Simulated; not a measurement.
## PtS2: the effect of functional

The system is PtS2.

```xyz
3
Lattice="3.5432 0.0000 0.0000 -1.7716 3.0685 0.0000 0.0000 0.0000 5.0388" Properties=species:S:1:pos:R:3 pbc="T T T"
Pt    0.0000    0.0000    0.0000
S     1.7716    1.0228    3.8950
S     0.0000    2.0457    1.1438
```

Alike in all runs:

| Property | Result |
| --- | --- |
| Program | unnamed code |
| Task | band structure |
| Potentials or basis | all-electron LAPW, scalar-relativistic |
| Basis error allowed | 0.002 eV/atom |
| k mesh | 9 × 9 × 5 |
| Occupations | fermi-dirac, width 0.05 eV |
| Spin | no spin polarisation |

Q: One run gave: gap on the mesh 0.96 eV; pressure 6.4 GPa; largest force 0.95 eV/Å. Which functional did it use?
A. LDA
B. PBEsol
C. PBE
D. r2SCAN

A: B.

| functional | cutoff | gap on the mesh (eV) | pressure (GPa) | largest force (eV/Å) |
| --- | --- | --- | --- | --- |
| PBEsol | 274 eV (chosen from the basis error) | 0.96 | 6.4 | 0.95 |
| LDA | 275 eV (chosen from the basis error) | 0.91 | 3.6 | 0.81 |
| r2SCAN | 274 eV (chosen from the basis error) | 1.20 | 9.3 | 1.22 |
| PBE | 274 eV (chosen from the basis error) | 1.03 | 11.6 | 1.26 |

Caveats: spin-orbit coupling is left out, which moves the levels of the heavy elements; forces of over 1 eV/Å show positions far from the minimum, so gaps and moduli don't describe the material at rest (some runs).

Wall times with 3 atoms in the input: LDA band structure, 27 s; PBEsol band structure, 28 s; PBE band structure, 28 s; r2SCAN band structure, 31 s. They ran on 2 threads of AMD EPYC 7R43 (Zen 3). The times give a sense of scale, and aren't a controlled comparison. The hosts were shared, so the times are rough. The program was a development build.
